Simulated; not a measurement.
# TiAu (P1): convergence with dr2 threshold

Aim: find how far dr2 threshold must go before the results for TiAu settle, at PBE. This setting moves, with any that are tied to it; all else stays.

All numbers are computed with an electronic-structure code; they aren't measurements. Logs are shortened: lines on timing, memory, paths and dates and some standing lists are left out, and cuts for length are marked.

## (1) The cell of the first run

The typed cell holds 2 atoms: a = 3.254 Å, b = 3.254 Å, c = 3.254 Å, α = 90.00°, β = 90.00°, γ = 90.00°.

The cell isn't the ideal one: atoms moved at random, drawn with an rms of 0.02 Å.

## (2) With dr2 threshold 0.001

Contents of input.yaml:

```yaml
crystal:
  lattice:
    - [3.254, 0.0, 0.0]
    - [0.0, 3.254, 0.0]
    - [0.0, 0.0, 3.254]
  atoms:
    - { symbol: Au, position: [-0.000828, -0.001331, 0.000167] }
    - { symbol: Ti, position: [0.503406, 0.500709, 0.499237] }
kpoints:
  mp_grid: { grid: [5, 5, 5] }
scf:
  occupations: { method: fermi_dirac, width: 0.05 }
  convergence: { dr2_threshold: 0.001 }
hamiltonian:
  xc: pbe
  pseudopotentials: { kind: all_electron, lapw: { basis_error: 0.001 } }
output:
  forces: true
  stress: true
  eigenvalues: true
```

Potentials or basis: all-electron LAPW, scalar-relativistic.

Started as:

```
dft run input.yaml --threads 1 --pin off --max-ram 3072MiB --backend cpu --events-out ev --progress --plain --runs-dir out
```

The log of the run:

```text
Warning: scf.convergence.dr2_threshold = 1e-3 eV is looser than this run's default, which is 1e-7 eV or tighter. The error in the forces grows as the threshold's square root, so leave the key out unless less accurate forces are enough
Warning: output.stress: scf.convergence.dr2_threshold = 1e-3 eV is looser than the 1e-7 eV advised for a printed stress on datasets or a basis made for the crystal, by an estimate of what a threshold leaves in their stress. Set scf.convergence.dr2_threshold to 1e-7 eV or tighter
Warning: RAYON_NUM_THREADS=1 ignored (pool sized by the plan → 1); use --threads N
LAPW: plane waves up to 8.053 Å⁻¹, error target 1.0e-3 eV per atom; small_component_spin mean_spin; Ti in spheres of 1.360 Å, 12 of its electrons in bands, Dirac shells []; Au in spheres of 1.444 Å, 43 of its electrons in bands, Dirac shells [] (how accurate: hamiltonian.pseudopotentials.lapw.basis_error, Limitations)
Engine: dft, x86_64-unknown-linux-gnu
Pseudopotentials: kind: all_electron
Pseudopotential: Au, LAPW, valence charge 43, lapw/all_electron/scalar/gaussian/Au, Koelling and Harmon's equation, gaussian nucleus
Pseudopotential: Ti, LAPW, valence charge 12, lapw/all_electron/scalar/gaussian/Ti, Koelling and Harmon's equation, gaussian nucleus
Functional definition: PBE
  parameter kappa = 0.804
  parameter beta = 0.06672455060314922
  exchange = pbe_x(kappa = kappa, mu = beta*pi^2/3)
  correlation = pbe_c(beta = beta)
Crystal: 2 atoms, lattice volume = 34.455 Å³
Basis set: ecut = 247.10666408452988 eV, 305 PW (Γ), exchange–correlation at level 2
Bands: 33, of which v1, the nominal top of the filled ones, is band 28 counted from 1 (27 counted from 0)
Symmetry: 1 space group operations
Space group: P1 (ITA 1), of the structure as read, at distance tolerance 3.3e-5 Å
k-points: 63 of 125 (time reversal used)
Non-local potential: Au, projectors of the file, none
Non-local potential: Ti, projectors of the file, none
Initial density: superposition of atomic densities (chi_scale 0.1, normalization cell, long waves kept (reshape's long-wave potential 0.00 eV rms))
Initial wavefunctions: plane waves of lowest kinetic energy (no species holds an atomic orbital)
Functional: x = pbe(κ = 0.804, μ = 0.2195149727645171), c = pbe(β = 0.06672455060314922)
iter 1 solved again at ethr=1.88e-3 eV; its pass at ethr=1.00e-1 eV (dr2=1.04e0 eV) is discarded
SCF iter   1: F=—  HF=-540460.144998 eV  |F-HF|=—  |Δ(HF+E_count)|=         —  Δρ=4.59e-2  dr2=1.04e0  ethr=1.88e-3  ⟨swp⟩=2.0  Hψ=13419  notcnv=0
preconditioner: auto → Kerker (q_TF=auto, 2.949 Å⁻¹)  [metal: Δε(μ)=0.044 eV  Ē_g=6.159 eV  σ=0.050 eV  W_gap=0.21  n_scr=18 (ndim 8)  ℏωp=24.5 eV  f_vac=0.000  D(μ)=3.75/eV (n_scr^D=56)]
SCF iter   2: F=—  HF=-540459.601511 eV  |F-HF|=—  |Δ(HF+E_count)|=   5.43e-1  Δρ=3.20e-2  dr2=6.43e-1  ethr=1.88e-3  ⟨swp⟩=2.2  Hψ=6255  notcnv=0
iter 3 solved again at ethr=3.53e-5 eV; its pass at ethr=1.17e-3 eV (dr2=1.94e-2 eV) is discarded
SCF iter   3: F=—  HF=-540458.885938 eV  |F-HF|=—  |Δ(HF+E_count)|=   7.16e-1  Δρ=7.78e-3  dr2=1.95e-2  ethr=3.53e-5  ⟨swp⟩=2.0  Hψ=10570  notcnv=0  defer=2
SCF iter   4: F=—  HF=-540458.880924 eV  |F-HF|=—  |Δ(HF+E_count)|=         —  Δρ=5.60e-3  dr2=1.06e-2  ethr=3.53e-5  ⟨swp⟩=2.0  Hψ=6274  notcnv=0
the basis was enlarged: its passes take 167.8 KiB over the memory plan, 1 of 1 planned eigensolver slots
SCF iter   5: F=—  HF=-540458.880223 eV  |F-HF|=—  |Δ(HF+E_count)|=   7.00e-4  Δρ=2.19e-3  dr2=2.17e-3  ethr=1.92e-5  ⟨swp⟩=2.0  Hψ=6273  notcnv=0
SCF iter   6: F=-540458.880344 eV  HF=-540458.880275 eV  |F-HF|=6.93e-5  |Δ(HF+E_count)|=   5.17e-5  Δρ=1.25e-3  dr2=6.65e-4  ethr=3.95e-6  ⟨swp⟩=2.0  Hψ=6273  notcnv=0
SCF 1 converged in 6 iterations: F = -540458.880344 eV  dr2 = 6.65e-4
SCF converged after 6 iterations
Free energy (F): -540458.880344 eV
Harris-Foulkes:  -540458.880275 eV  (|F-HF|=6.93e-5)
Internal energy: -540458.849724 eV  (E = F + TS)
E sigma→0 (E₀):  -540458.865034 eV
Entropy (-TS):   -0.030620 eV (-15.310 meV/atom)
Fermi energy:    19.804528 eV
--- Per-component energies (eV) ---
  E_band       = -4193.452084
  E_kinetic    = 612978.622866
  E_xc         = -11062.159685
  E_electrostatic = -1142375.312906  (all electrons and nuclei)
  E_smearing   = -0.030620  (= −TS)
  E_closure    = 0.000000  (closes the sum)
  E_atoms      = -540448.284331  (free atoms, spherical and without spin; not in F)
  Σ components = -540458.880344   (vs F -540458.880344, Δ=0.00e0)
  Basis errors (estimates in eV, not in F): energy 2.2e-4 per atom: plane waves 1.8e-4 (9.2e-5 summed), levels above the bands 3.8e-57, relativity 3.6e-8, radial functions 4.0e-5, core shells 1.5e-7; eigenvalues (radial functions only) 9.6e-7; not estimated: angular momenta, meshes, grids; target (lapw.basis_error) 1.0e-3; muffin-tin radii Ti 1.360 Å, Au 1.444 Å
--- Forces (eV/Å), atoms counted from 1 ---
  atom   1  Au     0.04129333     0.01990777    -0.00907753
  atom   2  Ti    -0.04158245    -0.02004717     0.00914081
  max |Σ_I F_I| component: 2.89e-4 eV/Å
--- Stress (GPa, compression-positive) ---
        1.050215       0.001867      -0.000931
        0.001867       1.052896      -0.000425
       -0.000931      -0.000425       1.053726
  P = ⅓ Tr σ = 1.0523 GPa (10.523 kbar)
--- Band table (eV; the first three rows and the last of 63) ---
  k-point 0: bands = ["-303.7314", "-303.7314", "-303.7314", "-303.7001", "-303.7001", "-86.4073", "-59.4905", "-59.4684", "-59.4683", "-59.4683", "-59.4508", "-59.4508", "-59.4508", "-37.7983", "-37.7982", "-37.7981", "-37.6848", "-13.8665", "-13.8665", "-13.8662", "11.1568", "13.5955", "13.5960", "15.4673", "15.4679", "15.4679", "20.0642", "20.0651", "21.7311", "21.7311", "21.7316", "26.5356", "26.5359"]
  k-point 1: bands = ["-303.7314", "-303.7314", "-303.7314", "-303.7001", "-303.7001", "-86.4071", "-59.4905", "-59.4684", "-59.4683", "-59.4683", "-59.4509", "-59.4508", "-59.4508", "-37.8325", "-37.7975", "-37.7973", "-37.6556", "-13.9115", "-13.8642", "-13.8639", "11.8237", "13.7852", "13.9924", "15.3289", "15.3294", "15.5624", "19.7220", "20.0507", "20.9810", "20.9817", "21.5560", "24.0238", "28.1917"]
  k-point 2: bands = ["-303.7314", "-303.7314", "-303.7314", "-303.7001", "-303.7001", "-86.4068", "-59.4905", "-59.4683", "-59.4683", "-59.4683", "-59.4509", "-59.4508", "-59.4508", "-37.8724", "-37.7963", "-37.7961", "-37.6239", "-13.9837", "-13.8604", "-13.8602", "13.1304", "14.1399", "15.1152", "15.1153", "15.2453", "15.7261", "18.3633", "19.1235", "20.1648", "20.1654", "21.2637", "22.3946", "31.5013"]
  k-point 62: bands = ["-303.7314", "-303.7314", "-303.7314", "-303.7001", "-303.7001", "-86.4064", "-59.4905", "-59.4683", "-59.4683", "-59.4683", "-59.4509", "-59.4508", "-59.4508", "-37.8461", "-37.8058", "-37.8045", "-37.6412", "-13.9704", "-13.8976", "-13.8957", "13.9242", "14.3999", "14.5704", "14.7169", "14.9751", "16.1658", "18.8155", "19.8517", "20.1756", "21.3397", "21.4050", "23.2566", "27.2152"]
```

Run time: 48 s. Hardware: 1 thread of Intel Xeon at 2.50GHz (Skylake/Cascade Lake), shared host; peak memory 0.39 GiB.

What came out:

- Free energy: -540458.8803 eV
- Pressure: 1.1 GPa
- Largest force: 0.047 eV/Å
- Band gap on the k mesh: none (metal or under the smearing width)

## (3) With dr2 threshold 0.0001

input.yaml, as its differences from that of step 2:

```diff
@@ -12,3 +12,3 @@
   occupations: { method: fermi_dirac, width: 0.05 }
-  convergence: { dr2_threshold: 0.001 }
+  convergence: { dr2_threshold: 0.0001 }
 hamiltonian:
```

Potentials or basis: all-electron LAPW, scalar-relativistic.

Started as:

```
dft run input.yaml --threads 1 --pin off --max-ram 3072MiB --backend cpu --events-out ev --progress --plain --runs-dir out
```

Run time: 59 s. Hardware: 1 thread of Intel Xeon at 2.50GHz (Skylake/Cascade Lake), shared host; peak memory 0.39 GiB.

Results:

* Free energy: -540458.8804 eV
* Pressure: 1.1 GPa
* Largest force: 0.049 eV/Å
* Band gap on the k mesh: none (metal or under the smearing width)

## (4) With dr2 threshold 1e-05

input.yaml, as its differences from that of step 3:

```diff
@@ -12,3 +12,3 @@
   occupations: { method: fermi_dirac, width: 0.05 }
-  convergence: { dr2_threshold: 0.0001 }
+  convergence: { dr2_threshold: 1.0e-05 }
 hamiltonian:
```

Started as:

```
dft run input.yaml --threads 1 --pin off --max-ram 3072MiB --backend cpu --events-out ev --progress --plain --runs-dir out
```

Run time: 55 s. Hardware: 1 thread of Intel Xeon at 2.50GHz (Skylake/Cascade Lake), shared host; peak memory 0.39 GiB.

Results:

* Free energy: -540458.8804 eV
* Pressure: 1.1 GPa
* Largest force: 0.049 eV/Å
* Band gap on the k mesh: none (metal or under the smearing width)

## (5) With dr2 threshold 1e-06

input.yaml, as its differences from that of step 4:

```diff
@@ -12,3 +12,3 @@
   occupations: { method: fermi_dirac, width: 0.05 }
-  convergence: { dr2_threshold: 1.0e-05 }
+  convergence: { dr2_threshold: 1.0e-06 }
 hamiltonian:
```

Started as:

```
dft run input.yaml --threads 1 --pin off --max-ram 3072MiB --backend cpu --events-out ev --progress --plain --runs-dir out
```

Wall time 61 s (1 thread of Intel Xeon at 2.50GHz (Skylake/Cascade Lake), shared host); peak memory 0.4 GiB.

What came out:

```yaml
Free_energy: -540458.8804 eV
Pressure: 1.1 GPa
Largest_force: 0.049 eV/Å
Band_gap_on_the_k_mesh: none (metal or under the smearing width)
```

## (6) With dr2 threshold 1e-07

input.yaml, as its differences from that of step 5:

```diff
@@ -12,3 +12,3 @@
   occupations: { method: fermi_dirac, width: 0.05 }
-  convergence: { dr2_threshold: 1.0e-06 }
+  convergence: { dr2_threshold: 1.0e-07 }
 hamiltonian:
```

Potentials or basis: all-electron LAPW, scalar-relativistic.

Started as:

```
dft run input.yaml --threads 1 --pin off --max-ram 3072MiB --backend cpu --events-out ev --progress --plain --runs-dir out
```

Run time: 67 s. Hardware: 1 thread of Intel Xeon at 2.50GHz (Skylake/Cascade Lake), shared host; peak memory 0.4 GiB.

What came out:

* Free energy: -540458.8804 eV
* Pressure: 1.1 GPa
* Largest force: 0.049 eV/Å
* Band gap on the k mesh: none (metal or under the smearing width)

## (7) With dr2 threshold 1e-08

input.yaml, as its differences from that of step 6:

```diff
@@ -12,3 +12,3 @@
   occupations: { method: fermi_dirac, width: 0.05 }
-  convergence: { dr2_threshold: 1.0e-07 }
+  convergence: { dr2_threshold: 1.0e-08 }
 hamiltonian:
```

Started as:

```
dft run input.yaml --threads 1 --pin off --max-ram 3072MiB --backend cpu --events-out ev --progress --plain --runs-dir out
```

Run time: 78 s. Hardware: 1 thread of Intel Xeon at 2.50GHz (Skylake/Cascade Lake), shared host; peak memory 0.4 GiB.

The run converged. Its results:

```
Free energy            : -540458.8804 eV
Pressure               : 1.1 GPa
Largest force          : 0.049 eV/Å
Band gap on the k mesh : none (metal or under the smearing width)
```

## (8) With dr2 threshold 1e-10

input.yaml, as its differences from that of step 7:

```diff
@@ -12,3 +12,3 @@
   occupations: { method: fermi_dirac, width: 0.05 }
-  convergence: { dr2_threshold: 1.0e-08 }
+  convergence: { dr2_threshold: 1.0e-10 }
 hamiltonian:
```

Started as:

```
dft run input.yaml --threads 1 --pin off --max-ram 3072MiB --backend cpu --events-out ev --progress --plain --runs-dir out
```

It took 84 s on 1 thread of Intel Xeon at 2.50GHz (Skylake/Cascade Lake), shared host; peak memory 0.4 GiB.

Results (log left out):

| Property | Result |
| --- | --- |
| Free energy | -540458.8804 eV |
| Pressure | 1.1 GPa |
| Largest force | 0.049 eV/Å |
| Band gap on the k mesh | none (metal or under the smearing width) |

## (9) The series at a glance

| dr2 threshold | energy less the tightest run, at zero smearing (meV/atom) | SCF cycles | CPU time (s) | peak memory (GiB) |
| --- | --- | --- | --- | --- |
| 0.001 | 0.01 | 6 | 48 | 0.39 |
| 0.0001 | 0.00 | 8 | 59 | 0.39 |
| 1e-05 | 0.00 | 8 | 55 | 0.39 |
| 1e-06 | 0.00 | 9 | 61 | 0.4 |
| 1e-07 | 0.00 | 11 | 67 | 0.4 |
| 1e-08 | 0.00 | 13 | 78 | 0.4 |
| 1e-10 | 0.00 | 14 | 84 | 0.4 |

Against the tightest run, the energy stays within 1 meV/atom from 0.001 on. The tightest run that finished is the yardstick and may itself not be fully converged.

Caveats: all runs use coarse meshes; the k mesh is thin for a metal, which can move the energy by tens of meV per atom.
